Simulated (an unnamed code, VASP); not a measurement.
# Al64CN63 (C_N) in two plane-wave programs

Aim: how closely do two programs agree when they are given the same cell, functional and k mesh? The cell is taken from a series of runs on this material, whose earlier steps may have relaxed, scaled, displaced or heated it; both programs get it as it stands.

Program: the unnamed code. Level of theory: plane waves, with VASP 6.6.1 beside it; HSE06 form with 10 % exact exchange. Results are calculated unless marked as measured.

### Step 1. Set-up

The cell holds 128 atoms: 64 Al, 63 N and 1 C. Its edges and angles: a = 14.686 Å, b = 14.686 Å, c = 11.753 Å, α = 125.1°, β = 125.1°, γ = 94.5°. It derives from AlN (AlN (P6_3mc)). Nearest the centre at fractional (0.554, 0.637, 0.750): C128 at 0.08 Å, Al27 at 1.94 Å, Al54 at 1.95 Å, Al61 at 1.95 Å, Al31 at 1.96 Å, Al58 at 3.04 Å, N80 at 3.06 Å, N120 at 3.07 Å.

### Step 2. The unnamed code: single point, HSE06 form with 10 % exact exchange

The unnamed code runs on its PAW soft_1 files.

A single point takes one fixed geometry, so differences don't come from the geometry; what else differs is listed under the comparison.

input.yaml reads:

```yaml
crystal:
  checkpoint: "../q0_M1.relax.run"
  host: checkpoint
basis:
  ecutwfc: 420
  xc_grid: 2
hamiltonian:
  xc: { preset: hse06, exx: 0.1 }
  pseudopotentials: { kind: paw, paw: { folder: soft_1 } }
kpoints:
  mp_grid: { grid: [1, 1, 1], shift: [0.25, 0.25, 0.25] }
magnetization:
  spin_polarized: true
  initial_magnetization: 1
  spin_locking: { lock_magnetization: hard }
scf:
  occupations: { method: fixed }
  max_iter: 100
output:
  forces: true
  charged_corrections:
    epsilon: [4.5, 4.5, 4.73]
    static_epsilon: [8.2, 8.2, 9.74]
    defect_position: [0.553575, 0.636908, 0.75]
  eigenvalues: true
  eigenstates: { localisation: true }
  efg: {}
checkpoint:
  read: "../q0_M1.relax.run"
  write: "../q0_M1.a10.run"
  compress: false
  write_wavefunctions: false
  write_every: 100000
```

Started as:

```console
dft run input.yaml --threads 32 --pin off --max-ram 84787MiB --backend cuda --events-out ev --progress --plain --runs-dir out --max-vram 78GiB
```

Numbers of over 12 decimals in the logs are rounded to 6 here.

What it wrote:

```text
Warning: kpoints.mp_grid.shift: disabling space-group detection — at a shift other than 0 and half a step a hybrid functional's run that is held to the crystal's symmetry can end above its lowest state, and by default nothing tells of it, so the full k-mesh is solved, and no spatial operation symmetrises the density, except that the density of a phonon batch's undisplaced supercell is averaged over the supercell's ow
Warning: checkpoint.read: hamiltonian.xc differs: saved pbesol, current {"exchange":"pbe","correlation":"pbe","exx":{"coeff":0.1,"omega":0.207870}}; the SCF iterates under this deck's functional from the saved state
crystal.checkpoint: the structure is that of <dir>, a `relax` run, at its step 8: its result, under pbesol at a charge of 0 e; 128 atoms read, 0 with a starting moment; this deck's functional is {"exchange":"pbe","correlation":"pbe","exx":{"coeff":0.1,"omega":0.207870}}; crystal.structure_sha256 for this input is
Engine: dft, aarch64-unknown-linux-gnu
Pseudopotentials: kind: paw
Pseudopotential: Al, paw, valence charge 3, recommended cutoff 420 eV (normal), soft_1/Al.paw
Pseudopotential: N, paw, valence charge 5, recommended cutoff 420 eV (normal), soft_1/N.paw
Pseudopotential: C, paw, valence charge 4, recommended cutoff 420 eV (normal), soft_1/C.paw
Functional definition: unnamed
  parameter a_1 = 0.1
  parameter omega_1 = 0.207870/angstrom
  exchange = pbe_x + (-a_1)*pbe_x_sr(omega_1) + a_1*exact_x_sr(omega_1)
  correlation = pbe_c
davidson cushion auto → on  (no smearing: the cushion is to keep the highest requested band from converging to the state above it; pin scf.eigensolver.cushion to override)
[...]
Crystal: 128 atoms, lattice volume = 1338.931 Å³
Basis set: ecut = 420 eV, 26161 PW (Γ), exchange–correlation on 200×200×160 points (8 copies of the dense FFT grid, shifted against one another)
Bands: 384, of which v1, the nominal top of the filled ones, is band 256 counted from 1 (255 counted from 0)
Symmetry: 1 space group operations
k-points: 1
Non-local potential: Al, projectors of the file, l = 0: 2, l = 1: 2, l = 2: 1
Non-local potential: N, projectors of the file, l = 0: 2, l = 1: 2, l = 2: 1
Non-local potential: C, projectors of the file, l = 0: 2, l = 1: 2, l = 2: 1
PAW form: soft (Blöchl's): semilocal exchange-correlation on the pseudo side does not see the compensation charge
PAW frozen core: Al, regenerated for the run's functional, and the local potential with it (the file was generated under x = pbe(κ = 0.804, μ = 0.219515), c = pbe(β = 0.066725))
PAW frozen core: N, regenerated for the run's functional, and the local potential with it (the file was generated under x = pbe(κ = 0.804, μ = 0.219515), c = pbe(β = 0.066725))
PAW frozen core: C, regenerated for the run's functional, and the local potential with it (the file was generated under x = pbe(κ = 0.804, μ = 0.219515), c = pbe(β = 0.066725))
PAW one-centre angular grid: Al, 110 points (default); XC on 64 Gauss nodes
PAW one-centre angular grid: N, 110 points (default); XC on 64 Gauss nodes
PAW one-centre angular grid: C, 110 points (default); XC on 64 Gauss nodes
Initial density: read from a saved state, or passed on in memory by an earlier SCF of this step, an earlier step, the calling program or the single point that the run made first
Starting moments: Σ|m| = 1 μB on 128 of 128 sites; this step starts from the density that it was given
Initial wavefunctions: pseudopotential atomic-orbital guess
[...]
Functional: x = pbe(κ = 0.804, μ = 0.219515), c = pbe(β = 0.066725), warm-up for x = pbe(κ = 0.804, μ = 0.219515) + 0.1 (exact − pbe) at short range (hse, ω = 0.207870 Å⁻¹), c = pbe(β = 0.066725)
iter 1 solved again at ethr=2.89e-4 eV; its pass at ethr=1.00e-1 eV (dr2=1.48e0 eV) is discarded
SCF iter   1: F=—  HF=-59015.036665 eV  |Δ(HF+E_count)|=         —  Δρ=5.04e-3 (↑5.02e-3 ↓5.04e-3)  dr2=1.41e0  dr2_m=3.85e-4  M=1.000 μB ∫|m|=1.099 μB  Hψ=5865
preconditioner: auto → none  [insulator: Δε(μ)=0.455 eV  Ē_g=13.146 eV  n_scr=288 (ndim 8)  ℏωp=22.9 eV  f_vac=0.000]
[...]
hybrid outer 1: dexx = +1.391e-2 eV, tail = 9.32e-6 eV
[...]
SCF iter   1: F=—  HF=-59026.100763 eV  |Δ(HF+E_count)|=         —  Δρ=6.56e-6 (↑6.56e-6 ↓5.99e-6)  dr2=1.52e-6  dr2_m=2.25e-7  M=1.000 μB ∫|m|=1.122 μB  Hψ=1702
[...]
SCF iter   2: F=—  HF=-59026.100763 eV  |Δ(HF+E_count)|=   1.74e-7  Δρ=4.08e-6 (↑4.08e-6 ↓3.95e-6)  dr2=1.76e-7  dr2_m=1.55e-7  M=1.000 μB ∫|m|=1.123 μB  Hψ=2017
SCF iter   3: F=—  HF=-59026.100763 eV  |Δ(HF+E_count)|=   1.74e-7  Δρ=2.65e-6 (↑2.40e-6 ↓2.65e-6)  dr2=3.02e-8  dr2_m=6.54e-8  M=1.000 μB ∫|m|=1.123 μB  Hψ=2426
SCF iter   4: F=—  HF=-59026.100763 eV  |Δ(HF+E_count)|=   6.91e-8  Δρ=1.48e-6 (↑1.48e-6 ↓1.40e-6)  dr2=8.74e-9  dr2_m=2.32e-8  M=1.000 μB ∫|m|=1.123 μB  Hψ=2432
SCF iter   5: F=—  HF=-59026.100763 eV  |Δ(HF+E_count)|=   4.31e-8  Δρ=5.32e-7 (↑3.99e-7 ↓5.32e-7)  dr2=1.54e-8  dr2_m=7.45e-10  M=1.000 μB ∫|m|=1.123 μB sched 1.69e-12)  Hψ=2425
SCF iter   6: F=—  HF=-59026.100763 eV  |Δ(HF+E_count)|=   3.58e-9  Δρ=2.08e-7 (↑2.08e-7 ↓1.82e-7)  dr2=1.13e-9  dr2_m=9.31e-11  M=1.000 μB ∫|m|=1.123 μB sched 1.69e-12)  Hψ=1950
SCF iter   7: F=-59026.100763 eV  HF=-59026.100763 eV  |Δ(HF+E_count)|=  6.55e-11  Δρ=8.27e-8 (↑6.29e-8 ↓8.27e-8)  dr2=2.63e-10  dr2_m=1.90e-11  M=1.000 μB ∫|m|=1.123 μB sched 1.00e-12)  Hψ=1691
SCF 3 converged in 7 iterations: F = -59026.100763 eV  dr2 = 2.63e-10
  Residual-converged pass: ⟨swp⟩=3.0  Hψ=1441  notcnv=0  max |occ|·‖R‖ = 2.5e-7 eV (tolerance 2.7e-7 eV)  dr2=2.91e-10  dr2_m=2.02e-11  dr2_onsite=1.12e-11  max |Δocc| = 0.0e0
hybrid outer 2: dexx = +1.209e-7 eV, tail = 6.33e-10 eV, Δε = 1.27e-3 eV (about 1.52e-5 eV left of the loop's levels), ΔF = 4.91e-4 eV/Å (tail 1.55e-5)
this state was not tested for a lower state beside it, because the functional holds exact exchange (a hybrid, or Hartree-Fock), whose exchange loop this test does not read (fock_operator); the stability check (scf.self_checks: high) cannot read this state: a pseudopotential is PAW: the check reads norm-conserving sets alone
hybrid SCF converged: 2 outer / 13 inner (+6 warm-up), last move |dexx| = 1.21e-7 eV, tail = 6.33e-10 eV
Magnetization: 1.0000 μB (256.0000 up, 255.0000 down)
Absolute magnetization: 1.1251 μB (∫|ρ↑−ρ↓|, with the PAW one-centre terms)
Spin contamination: 0.0035 ħ² per cell (⟨S²⟩ above its minimum at these occupations)
Per-site moments (μB) at R_I (Å): [(-1.3168724890639666e-5, 0.780349), (-0.000113897, 0.780137), (8.369736529898083e-6, 0.779978), (4.423288720913379e-5, 0.779571), (7.135706993125106e-5, 0.779647), (-2.4744847812451414e-5, 0.772797), (1.997992868889152e-6, 0.779445), (3.3777958194351695e-5, 0.780310), (0.00570685, 0.7
Free energy (F): -59026.100763 eV
Frozen-core exchange: fock
Harris-Foulkes:  -59026.100763 eV  (|F-HF|=1.89e-10)
Internal energy: -59026.100763 eV  (E = F + TS)
E sigma→0 (E₀):  -59026.100763 eV
Fermi energy:    7.054393 (↑ 6.893115, ↓ 7.054393) eV
--- Per-component energies (eV) ---
  E_band       = 681.595531
  E_kinetic    = 9996.025144
  E_local      = -13372.008664  (includes V_loc(G=0)·N_el)
  E_nonlocal   = 2815.600802
  E_hartree    = 4948.143873
  E_xc         = -5852.487103
  E_vxc        = -6300.566766  (∫ρ·V_xc dr)
  E_exx        = -455.773915  (= α·E_x^exact, valence–valence)
  E_paw        = -38264.169202  (= ΣΔE_a)
  E_vpaw       = -1442.247774  (= ΣTr[D̂ρ^β])
  E_aug_tail   = 0.054519  (compensation charges beyond the density's cutoff)
  E_ewald      = -18839.753711
  E_core_change = -1.732509  (= ΣΔE_core)
  E_smearing   = -0.000000  (= −TS)
  E_closure    = 0.000004  (closes the sum)
  Σ components = -59026.100763   (vs F -59026.100763, Δ=0.00e0)
--- Forces (eV/Å), atoms counted from 1 ---
  atom   1  Al    -0.00162558     0.00080550    -0.00331172
  atom   2  Al    -0.00928137    -0.00750537    -0.00509108
  atom   3  Al    -0.00173393     0.00017934    -0.00409375
  atom   4  Al    -0.00097249     0.00182772     0.00690731
  atom   5  Al     0.00094119    -0.00317454    -0.00203616
  atom   6  Al     0.00026008    -0.00109378     0.00155965
  [... 122 more lines of this table ...]
  max |Σ_I F_I| component: 1.30e-5 eV/Å
--- PAW observables at the nuclei: V_zz in 10²¹ V/m², potentials from the cell's mean, atoms counted from 1 ---
  atom   1  Al V_zz =    +0.414003   η = 0.3631   by run symmetry: not_imposed
            electrostatic potential = -1231.126965 V   contact ρ = 10121.611592 e/Å³   contact ρ_s (e/Å³): all electrons -0.000859, valence -0.000863
  atom   2  Al V_zz =    +0.290484   η = 0.8159   by run symmetry: not_imposed
            electrostatic potential = -1231.103106 V   contact ρ = 10121.601872 e/Å³   contact ρ_s (e/Å³): all electrons -0.008256, valence -0.008284
  atom   3  Al V_zz =    +0.446749   η = 0.3898   by run symmetry: not_imposed
            electrostatic potential = -1231.139773 V   contact ρ = 10121.609955 e/Å³   contact ρ_s (e/Å³): all electrons -0.001035, valence -0.001048
  [... 250 more lines of this table ...]
--- Band table (eV) ---
  k-point 0 ↑: bands = ["-8.7489", "-8.7269", "-8.3715", "-8.3529", "-8.2918", "-8.2625", "-7.9453", "-7.9186", "-7.7137", "-7.7071", "-7.7040", "-7.6737", "-7.5206", "-7.5042", "-7.4464", "-7.4297", 
  k-point 0 ↓: bands = ["-8.7468", "-8.7160", "-8.3666", "-8.3470", "-8.2897", "-8.2449", "-7.9401", "-7.9107", "-7.7048", "-7.7025", "-7.6980", "-7.6595", "-7.5181", "-7.4968", "-7.4368", "-7.4245",
```

The job ended after 29 s (1 × NVIDIA GB200 (shared by up to 2 runs) with 32 threads of Arm Neoverse V2, shared host; peak memory 4.1 GiB).

### Step 3. VASP: single point, HSE06 form with 10 % exact exchange

The same cell, functional and mesh now go to VASP, with its own data sets.

Lines of VASP's logs that name or quote its potential files are left out.

The run reads the wave functions of an earlier VASP run, which isn't shown here.

INCAR reads:

```
SYSTEM = Al64CN63
PREC = Accurate
ENCUT = 520
EDIFF = 1E-06
NELM = 100
ISMEAR = 0
SIGMA = 0.01
LREAL = Auto
ALGO = Normal
LHFCALC = .TRUE.
AEXX = 0.1
GGA = PE
HFSCREEN = 0.208
LASPH = .TRUE.
NBANDS = 345
ISPIN = 2
MAGMOM = -0 -0 0 0 0 -0 0 0 0 0 -0 -0 -0 0 -0 0 0 0 0 -0 -0 0 0 0 -0 -0 0.02 0 -0 0 -0 0 0 0 0 -0 -0 -0 -0 0 -0 0 0 0 0 -0 -0 0 -0 -0 0 0 0 0 -0 0 0 -0 -0 -0 0 -0 0 -0 0.01 0 0 0 0 0 0 0 0 0 0 -0 0 0 -0 0.04 -0 0 0 0 0 0 0 0 0 -0 -0 0 0 -0 0 0 -0 0 0 0 0 0 0 0 0 -0 0 0 0 0.03 0 0 0 -0 -0 -0 0.02 0 0 0.05 0 0 -0 0.03 0 0.04 -0 0.35
PRECFOCK = Fast
LORBIT = 11
LWAVE = .FALSE.
LCHARG = .FALSE.
ISIF = 2
ISYM = 0
NUPDOWN = 1
```

POSCAR reads:

```
Al64CN63
1.0
   -9.3408221251      5.3929260535      9.9673535922
    9.3408221251     -5.3929260535      9.9673535922
    3.1136073087      5.3929261684     -9.9673535922
Al N C
64 63 1
Direct
    0.2078100000      0.0412200000      0.9994100000
    0.2079400000      0.2911100000      0.2487000000
[... 5 atom lines left out ...]
    0.4160800000      0.3329300000      0.2497800000
[... 3 atom lines left out ...]
    0.4580200000      0.2906300000      0.4988200000
[... 1 atom line left out ...]
    0.1661700000      0.3328000000      0.4995600000
[... 1 atom line left out ...]
    0.4162600000      0.3323100000      0.7497600000
[... 2 atom lines left out ...]
    0.4574100000      0.5404900000      0.2479200000
    0.4579500000      0.7923000000      0.0005700000
[... 2 atom lines left out ...]
    0.4162000000      0.5831800000      0.0005000000
[... 1 atom line left out ...]
    0.2081100000      0.5419500000      0.4994400000
[... 1 atom line left out ...]
    0.4579800000      0.5408000000      0.7530300000
    0.4572200000      0.7915600000      0.4989200000
[... 2 atom lines left out ...]
    0.4104300000      0.5801400000      0.4898300000
    0.4160300000      0.8323800000      0.7492700000
    0.7072500000      0.0412100000      0.9993900000
[... 1 atom line left out ...]
    0.9581600000      0.0412100000      0.2502100000
[... 1 atom line left out ...]
    0.6666100000      0.0844600000      0.2514600000
[... 9 atom lines left out ...]
    0.9173700000      0.0843600000      0.5020500000
[... 1 atom line left out ...]
    0.7092300000      0.5415900000      0.0008200000
    0.7091500000      0.7924100000      0.2522300000
[... 1 atom line left out ...]
    0.9584000000      0.7913400000      0.0002900000
[... 1 atom line left out ...]
    0.6678000000      0.8380600000      0.0087500000
    0.9173700000      0.5826400000      0.0002100000
    0.9154000000      0.8322900000      0.2487700000
    0.7075800000      0.5404200000      0.4984000000
    0.7055100000      0.7889000000      0.7487400000
[... 2 atom lines left out ...]
    0.6682700000      0.5785400000      0.7483900000
[... 6 atom lines left out ...]
    0.3000100000      0.3837900000      0.2431800000
[... 2 atom lines left out ...]
    0.2618900000      0.1784800000      0.2498200000
[... 8 atom lines left out ...]
    0.2627300000      0.4291000000      0.5002900000
[... 5 atom lines left out ...]
    0.0115300000      0.9280600000      0.2494500000
[... 4 atom lines left out ...]
    0.3001700000      0.6364700000      0.4958700000
[... 3 atom lines left out ...]
    0.2619700000      0.6784800000      0.7496100000
[... 6 atom lines left out ...]
    0.5115800000      0.4281400000      0.2493300000
[... 3 atom lines left out ...]
    0.5530900000      0.3831200000      0.4961500000
[... 3 atom lines left out ...]
    0.5125100000      0.4280100000      0.7501300000
[... 3 atom lines left out ...]
    0.5530200000      0.8898700000      0.0029800000
    0.8059300000      0.6362200000      0.0018900000
    0.8058700000      0.8896400000      0.2557300000
    0.5125200000      0.6797200000      0.0021200000
[... 1 atom line left out ...]
    0.7619400000      0.6783500000      0.2497300000
    0.7619600000      0.9290400000      0.0010400000
[... 3 atom lines left out ...]
    0.5104600000      0.6781500000      0.4959900000
    0.5114300000      0.9280300000      0.7493000000
    0.7625800000      0.6776000000      0.7492800000
[... 1 atom line left out ...]
    0.5564200000      0.6400300000      0.7476700000
```

KPOINTS reads:

```
Automatic mesh
0
Gamma
1 1 1
0.25 0.25 0.25
```

The projector-augmented-wave data sets are Al, N and C (PBE family, release 64).

Started as:

```console
export OMP_NUM_THREADS=3
mpirun -np 1 vasp_std
```

What it wrote:

```text
[banner, memory and clock lines left out]
running    1 mpi-ranks, on    1 nodes
[...]
Offloading initialized ...    1 GPUs detected
[...]
LDA part: xc-table for (Slater+PW92), standard interpolation
|                                                                             |
|           W    W    AA    RRRRR   N    N  II  N    N   GGGG   !!!           |
|           W    W   A  A   R    R  NN   N  II  NN   N  G    G  !!!           |
|           W    W  A    A  R    R  N N  N  II  N N  N  G       !!!           |
|           W WW W  AAAAAA  RRRRR   N  N N  II  N  N N  G  GGG   !            |
|           WW  WW  A    A  R   R   N   NN  II  N   NN  G    G                |
|           W    W  A    A  R    R  N    N  II  N    N   GGGG   !!!           |
|                                                                             |
|     Your generating k-point grid is not commensurate with the symmetry      |
|     of the lattice. This can cause slow convergence with respect to         |
|     k-points for HF-type calculations.                                      |
[...]
|      ) and/or set KBLOWUP = .FALSE.                                         |
|                                                                             |

 found WAVECAR, reading the header
 POSCAR, INCAR and KPOINTS ok, starting setup
[...]
reading WAVECAR
 the WAVECAR file was read successfully
 initial charge from wavefunction
 entering main loop
       N       E                     dE             d eps       ncg     rms          rms(c)
DAV:   1    -0.101335959783E+04   -0.10134E+04   -0.48294E+00  1520   0.350E+00    0.171E+01
DAV:   2    -0.101338396471E+04   -0.24367E-01   -0.17082E-01  1576   0.845E-01    0.121E+01
DAV:   3    -0.101338042571E+04    0.35390E-02   -0.93840E-03  1680   0.149E-01    0.789E+00
DAV:   4    -0.101337922383E+04    0.12019E-02   -0.74090E-04  1656   0.492E-02    0.471E+00
DAV:   5    -0.101337880372E+04    0.42011E-03   -0.18828E-04  1632   0.261E-02    0.280E+00
DAV:   6    -0.101337866963E+04    0.13409E-03   -0.38656E-05  1592   0.130E-02    0.166E+00
DAV:   7    -0.101337863044E+04    0.39194E-04   -0.18519E-05  1632   0.896E-03    0.974E-01
DAV:   8    -0.101337862225E+04    0.81879E-05   -0.69363E-06  1624   0.576E-03    0.572E-01
DAV:   9    -0.101337862214E+04    0.11291E-06   -0.26901E-06  1104   0.383E-03
   1 F= -.10133786E+04 E0= -.10133786E+04  d E =-.587390E-17  mag=     1.0000
```

OUTCAR, selected parts (step 3):

```text
 magnetization (x)
# of ion       s       p       d       tot
------------------------------------------
    1       -0.000  -0.000   0.000  -0.000
    2       -0.000  -0.000   0.000  -0.000
    3       -0.000   0.000   0.000   0.000
    4        0.000   0.000   0.000   0.000
    5        0.000  -0.000   0.000  -0.000
    6       -0.000   0.000   0.000  -0.000
[...]
126        0.002   0.037   0.000   0.039
  127       -0.000   0.000   0.000  -0.000
  128        0.013   0.286   0.000   0.299
--------------------------------------------------
tot          0.026   0.553   0.000   0.579
```

The run ends at a pressure of 1.74 GPa, with forces up to 0.20 eV/Å.

### Step 4. Comparison

Known differences besides the potentials themselves: exact exchange at q = 0 is treated differently, which shows on coarse meshes; VASP keeps PBE cores, the unnamed code makes them for the functional; fixed occupations in the unnamed code, narrow Gaussian smearing in VASP; the cutoff is 420 eV in the unnamed code and 520 eV in VASP (PREC = Accurate, projectors in real space); VASP takes a coarser grid for exact exchange (PRECFOCK = Fast); site moments are counted in spheres of each program's own size; VASP's log warns that its k mesh lacks the lattice's symmetry, so the two programs may sample other points. Total energies have different zeros and are not compared.

Compared:

| quantity | unnamed code | VASP | difference |
| --- | --- | --- | --- |
| total moment, fixed by the input (μB) | 1.00 | 1.00 | 0.00 |
| moment on C128 (μB) | 0.35 | 0.30 | +0.05 |

The largest component of a force difference here is 5 meV/Å.

### Step 5. Results

```
difference in moment on C128 (single point, HSE06 form with 10 % exact exchange) : 0.049 μB
```

The difference in moment on C128 is 0.049 μB (single point, HSE06 form with 10 % exact exchange). How closely two codes agree says nothing of how well the functional describes the real material.

[Lines on the potential files, build, host, timing and source positions are cut from VASP's logs without a mark.]

[Logs are printed without paths, hosts, clocks, repeated set-up lines and the standing remarks that a program may print on its own settings, such as how far it seeks lower states.]

[Hosts, paths, dates, database ids (printed as entryN), source tags and the programs' standing remarks are cut or masked in the printed files.]

[VASP runs that did not converge can be left out without a line of their own.]
